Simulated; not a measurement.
EuMg2Sb2

Computed with an electronic-structure code (plane waves, PAW, 420 eV cutoff): PBE+U (U_eff = 6 eV on Eu 4f), scalar-relativistic, collinear spin, 6×6×4 k-mesh, Gaussian smearing of 0.05 eV. The datasets are the program's generated set soft_2.

```yaml
crystal:
  lattice:
    - [4.73622, 0.00000, 0.00000]
    - [-2.36811, 4.10169, 0.00000]
    - [0.00000, 0.00000, 7.76554]
  atoms:
    - { symbol: Eu, position: [0.00000, 0.00000, 0.00000] }
    - { symbol: Mg, position: [0.33333, 0.66667, 0.62949] }
    - { symbol: Mg, position: [0.66667, 0.33333, 0.37051] }
    - { symbol: Sb, position: [0.66667, 0.33333, 0.74735] }
    - { symbol: Sb, position: [0.33333, 0.66667, 0.25265] }
```

The chain of runs began from a cell as deposited in COD, expanded in volume.

Magnetic state: ferromagnetic, site spin moments Eu 6.95 μB.

Cell and atoms are those of this level's equilibrium.

The cell has space group P-3m1 (read at 0.01 Å). In it the stress is 0.00, 0.00, 0.00, 0.00, 0.00, 0.00 GPa and the largest force component 0.002 eV/Å. Each change below starts from this cell, without further relaxation. Stress is in GPa, positive in compression, in the order xx, yy, zz, yz, xz, xy; energies are counted from the cell above.

Problem. One atom was moved along a Cartesian axis, and these forces appeared. Which atom, and about how far?
```tsv
atom	Fx (eV/Å)	Fy	Fz
Eu1	0.016	0.002	0.002
Mg2	-0.451	0.055	-0.032
Mg3	0.047	-0.006	-0.006
Sb4	0.372	-0.052	0.032
Sb5	0.016	0.000	0.004
```

Solution. Atom 2 (Mg) is moved by 0.12 Å along x; the energy changes by 26.9 meV per cell.

Problem. A single strain component, atoms carried along, gave the stress 0.85, 0.22, 0.21, -0.09, 0.00, 0.00. Which component, and about how large?

Solution. An engineering strain of -1 % in xx; the energy changes by 4.0 meV per cell.

Problem. All atoms and the cell are disturbed at random:
```
CELL_PARAMETERS angstrom
4.73007 -0.03757 -0.01420
-2.39758 4.12042 0.03521
-0.02327 0.05322 7.71414
ATOMIC_POSITIONS crystal
Eu 0.99921 0.00954 0.00148
Mg 0.31391 0.69891 0.62862
Mg 0.68138 0.34519 0.36759
Sb 0.68983 0.33492 0.74964
Sb 0.31567 0.61145 0.25267
```
Give the energy change, the stress and the forces.

Solution. 315.8 meV per cell; stress 1.76, 0.93, 0.83, -0.29, -0.13, 1.06 GPa. The gap on the mesh goes from 0.52 eV to 0.41 eV. Spin moments: Eu 6.91 μB.
```
atom  Fx (eV/Å)      Fy      Fz
 Eu1      0.205  -0.405  -0.141
 Mg2      0.811  -0.209  -0.131
 Mg3     -0.087  -0.632   0.236
 Sb4     -0.878   0.138   0.045
 Sb5     -0.051   1.108  -0.010
```

These numbers lack spin–orbit coupling. The run wasn't fully tested for a lower electronic state. Site moments are of spin, integrated over atomic spheres. No antiparallel order was tried.

Cost: 4 timed runs behind this (inputs of 5 atoms) took 16 to 43 s of wall time each, on 4 threads of Arm Neoverse V2. Launch command: `dft run input.yaml --threads 4 --pin off --max-ram 7168MiB --backend cpu --events-out ev --progress --plain --runs-dir out`. The hosts were shared, and the program was a development build.
